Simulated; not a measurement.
This script for a single point of BeS, space group F-43m with the DFT code, driven from Python holds a mistake.

`bes_scf.py`
```python
# -*- coding: utf-8 -*-
import dft
import numpy as np

structure = (
    dft.Lattice.of((0.0, 2.425, 2.425), (2.425, 0.0, 2.425), (2.425, 2.425, 0.0))
    .atom("Be", (0.0, 0.0, 0.0))
    .atom("S", (0.25, 0.25, 0.25))
)

calculation = (
    structure.calculation()
    .kpoints(7)
    .basis(550)
    .functional("PBE")
    .occupations("fixed")
    .scf(tolerance=1e-08)
    .pseudopotentials("paw")
    .band_table()
)
result = calculation.run(threads=1, pin="off")
r = result.report

print(f"free energy      {r['free_energy_ev']:.5f} eV")
print(f"per atom         {r['free_energy_ev'] / len(result.lattice.sites):.5f} eV")
print(f"SCF iterations   {r['n_iterations']}  (converged: {r['converged']})")

print("doubts on the final state:", r["published_state_doubts"] or "none")
print("warnings:", sorted({n["data"]["kind"] for n in result.notices if n["data"].get("severity") in ("warning", "doubt")}) or "none")

gap = None if "band_edges_ev" not in r else r["band_edges_ev"][1] - r["band_edges_ev"][0]
print("gap on the k mesh:", "withheld (metal, or smearing too wide to tell)" if gap is None else f"{gap:.3f} eV")
print("lowest empty less highest filled band, by band count:", round(r["gap_by_band_count_ev"], 3), "eV")

table = np.array(r["eigenvalues_ev"]) - r.fermi_energy_ev
filling = np.array(r["occupations"])
weights = np.tile(r["kweights"], len(table) // len(r["kweights"]))
print("band   lowest  highest (eV from E_F)  electrons")
for band in range(table.shape[1]):
    if table[:, band].max() > -12:
        print(f"{band + 1:4d} {table[:, band].min():8.3f} {table[:, band].max():8.3f} {weights @ filling[:, band]:18.4f}")
print("electrons counted from the table:", round(float(weights @ filling.sum(axis=1)), 5))

print(len(r["kpoints_frac"]), "irreducible k-points (fractions, weight)")
for k, weight in list(zip(r["kpoints_frac"], r["kweights"]))[:8]:
    print("  {:8.4f} {:8.4f} {:8.4f}".format(*k), f"{weight:10.6f}")
```

```console
$ python bes_scf.py
free energy      -996.96307 eV
per atom         -498.48153 eV
SCF iterations   6  (converged: True)
doubts on the final state: none
warnings: none
gap on the k mesh: 3.262 eV
lowest empty less highest filled band, by band count: 3.262 eV
Traceback (most recent call last):
  File "bes_scf.py", line 35, in <module>
    table = np.array(r["eigenvalues_ev"]) - r.fermi_energy_ev
                                            ^^^^^^^^^^^^^^^^^
AttributeError: 'dict' object has no attribute 'fermi_energy_ev'
$ echo $?
1
```

Why does it end like this?

The fault: the report is a dict and is read by key. The correction:

```diff
--- before
+++ after
@@ -34,3 +34,3 @@
 
-table = np.array(r["eigenvalues_ev"]) - r.fermi_energy_ev
+table = np.array(r["eigenvalues_ev"]) - r["fermi_energy_ev"]
 filling = np.array(r["occupations"])
```

After the fix:

```console
$ python bes_scf.py
free energy      -996.96307 eV
per atom         -498.48153 eV
SCF iterations   6  (converged: True)
doubts on the final state: none
warnings: none
gap on the k mesh: 3.262 eV
lowest empty less highest filled band, by band count: 3.262 eV
band   lowest  highest (eV from E_F)  electrons
   1  -13.692  -11.526             2.0000
   2   -5.540   -0.000             2.0000
   3   -4.082   -0.000             2.0000
   4   -2.845    0.000             2.0000
   5    3.262    6.131             0.0000
   6    5.018    8.496             0.0000
   7    5.651   12.061             0.0000
   8    5.887   12.145             0.0000
electrons counted from the table: 8.0
20 irreducible k-points (fractions, weight)
    0.0000   0.0000   0.0000   0.002915
    0.0000   0.0000   0.1429   0.023324
    0.0000   0.0000   0.2857   0.023324
    0.0000   0.0000   0.4286   0.023324
    0.0000   0.1429   0.1429   0.017493
    0.0000   0.1429   0.2857   0.069971
    0.0000   0.1429   0.4286   0.069971
    0.0000   0.1429  -0.4286   0.069971
```

Total energies depend on the potentials; only differences at equal settings carry meaning. Along an axis with an odd division the mesh misses the point at one half; a gap read on a finite mesh is an upper bound on this functional's gap. Semilocal gaps usually lie well under measured ones. The computed bands are complete only to about 5.9 eV above the Fermi level. The Fermi level of a run with fixed occupations marks the highest occupied state on its mesh, not mid-gap. Of the deposited cell: the entry's cell lengths or inner coordinates differ somewhat from later room-temperature determinations. The starting cell is as deposited in a crystallographic database; the results hold for this polymorph, which needn't be the stable one. Levels are Kohn-Sham eigenvalues on this mesh. Hardware and time: 1.2 s on 1 thread of Arm Neoverse V1, with other jobs on the host, peak memory 0.32 GiB.

(A comment or docstring line of the script was reworded after the run, the code is as it ran; lines on the test bed's own set-up are left out of the output.)
